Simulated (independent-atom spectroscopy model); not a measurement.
# CoSbS: ion backscattering

Material: CoSbS, density 6.868 g/cm³ (from a cell in the Crystallography Open Database). Simulated ion backscattering from a thin film (Rutherford cross sections with L'Ecuyer screening, mean atomic weights, no energy loss or resonances); ideal resolution, and atoms about as light as the ion give no peak.

Input settings:

```yaml
task: "rbs"
elements: ["Co", "Sb", "S"]
counts: [1, 1, 1]
density: 6.868   # g/cm^3
ion: "Li"
ion_energy: 2.0   # MeV
scattering_angle: 165   # deg
```

Conditions: 2 MeV ⁷Li ions, scattering angle 165°.

| energy (keV) | assignment | relative intensity | kinematic factor | cross section (b/sr) |
| --- | --- | --- | --- | --- |
| 834 | S | 9.1 | 0.4169 | 0.700 |
| 1250 | Co | 27.7 | 0.6248 | 2.13 |
| 1594 | Sb | 100.0 | 0.7971 | 7.68 |

Question: How do the shares of the listed intensity compare with the atomic fractions?

Answer: Sb: 73.1 % of the intensity, 33.3 % of the atoms; Co: 20.2 % of the intensity, 33.3 % of the atoms; S: 6.7 % of the intensity, 33.3 % of the atoms. The Rutherford cross section grows roughly as Z².
